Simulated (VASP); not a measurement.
## TaRu under changes of volume

One of the cells (16.509 Å³/atom); the others are scaled copies at fixed shape and fractional positions:

```
Ta Ru
1.0
     3.20811    0.00000    0.00000
     0.00000    3.20811    0.00000
     0.00000    0.00000    3.20811
Ta Ru
1 1
Direct
  0.50000 0.50000 0.50000
  0.00000 0.00000 0.00000
```

```yaml
Program: VASP 6.6.1
Functional: PBEsol
Potentials_or_basis: VASP PAW PBE potentials, release 64 (Ta_pv, Ru_pv)
Cutoff: 520 eV
k_mesh: 8 × 8 × 8
Occupations: fermi-dirac, width 0.05 eV
Spin: no spin polarisation
```

| volume (Å³/atom) | energy over the lowest point (meV/atom) | pressure (GPa) |
| --- | --- | --- |
| 15.214 | 4.94 | 5.5 |
| 15.538 | 0.00 | -0.5 |
| 15.861 | 6.50 | -5.8 |
| 16.509 | 49.07 | -14.9 |
| 16.833 | 83.08 | -18.7 |
| 17.156 | ? | ? |

Question: What does the run at 17.156 Å³/atom give?

Answer: Energy over the lowest point 124.34 meV/atom; pressure -22.1 GPa.

Worked out: A Birch-Murnaghan fit of order 3 (a polynomial in V^(-2/3)) to the other rows has its minimum at 15.51 Å³/atom with B0 = V·E''(V) = 274 GPa and B' = 4.5. It gives 124.22 meV/atom at 17.156 Å³/atom, against the run's 124.34, and -dE/dV = -22.1 GPa, against -22.1.

Energies are extrapolated to zero smearing.

Caveats: the PAW data sets were made with another functional, which shifts forces and pressure a little.

Timing: 5 timed runs behind this (PBEsol equation of state; inputs of 2 atoms) took 10 s of wall time each, on one MPI rank of Intel Xeon Platinum 8488C (Sapphire Rapids). Launch command: `mpirun -np 1 vasp_std > vasp.out`. The hosts were shared, so the times are rough.
